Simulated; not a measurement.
LiPb, space group R-3m: an equation of state with a fit, run with the DFT code, driven from Python.

`lipb_eos.py`
```python
'''Equation of state of LiPb.'''

import dft
from ase.eos import EquationOfState
from ase.units import GPa
import numpy as np

VECTORS = np.array([
    [2.4935, 1.4396229, 2.06266667],
    [-2.4935, 1.4396229, 2.06266667],
    [0.0, -2.87924579, 2.06266667],
])
SITES = [
    ('Li', (0.5, 0.5, 0.5)),
    ('Pb', (0.0, 0.0, 0.0)),
]


def crystal_on(cell):
    crystal = dft.Crystal(lattice=dft.Lattice.of(cell))
    for symbol, position in SITES:
        crystal = crystal.atom(symbol, position)
    return crystal

# scale the volume, keep shape and fractions
volumes, energies, pressures = [], [], []
for scale in np.linspace(0.88, 1.12, 7):
    cell = VECTORS * scale ** (1 / 3)
    calculation = crystal_on(cell).calculation()
    calculation = calculation.functional('PBE')
    calculation = calculation.occupations('Fermi-Dirac')
    calculation = calculation.basis(500)
    calculation = calculation.kpoints(7, 7, 7)
    calculation = calculation.stress()
    summary = calculation.run(threads=1).report
    volumes.append(abs(np.linalg.det(cell)) / len(SITES))
    energies.append(summary['free_energy_ev'] / len(SITES))
    pressures.append(np.trace(summary['stress_gpa']) / 3)
    print(f'V = {volumes[-1]:8.4f} A^3/atom  F = {energies[-1]:.5f} eV/atom  P = {pressures[-1]:8.3f} GPa')

eos = EquationOfState(volumes, energies, eos='sj')
v0, e0, bulk = eos.fit()
print(f'V0 = {v0:.4f} A^3/atom, E0 = {e0:.5f} eV/atom, B = {bulk / GPa:.1f} GPa')
```

From its runs, with one value withheld:

| V (Å³/atom) | F less the lowest row shown (meV/atom) |
| --- | --- |
| 19.547 | 62.00 |
| 20.436 | 30.04 |
| 21.325 | 10.59 |
| 22.213 | 1.22 |
| 23.102 | 0.00 |
| 23.990 | 5.37 |
| 24.879 | ? |

What is the missing energy at 24.879 Å³ an atom?

A third-order Birch-Murnaghan fit, E = E0 + (9 V0 B0 / 16) [(t - 1)³ B' + (t - 1)² (6 - 4t)] with t = (V0/V)^(2/3), through the 6 rows shown gives V0 = 22.801 Å³, B0 = 32.6 GPa, B' = 4.41 and E0 = -0.39 meV. At V = 24.879 Å³, t = 0.94352, and the fit extrapolates to 16.08 meV. The run gave 16.09 meV, a miss of 0.01 meV.

What to keep in mind:
- Shape and fractional positions are held along the curve, so the bulk modulus is an upper value where they are free to relax.
- The mesh is modest for a metal, so energies can be off by several to tens of meV an atom and pressures by half a GPa or more; differences at equal mesh fare better.
- Pressure is positive in compression.
- Spin-orbit coupling, which matters for elements this heavy, is left out.
- The structure is a deposited one; some such entries were measured under pressure or heat, so a shift against it needn't be the functional's error alone.
- Cost: roughly 13 core-seconds.
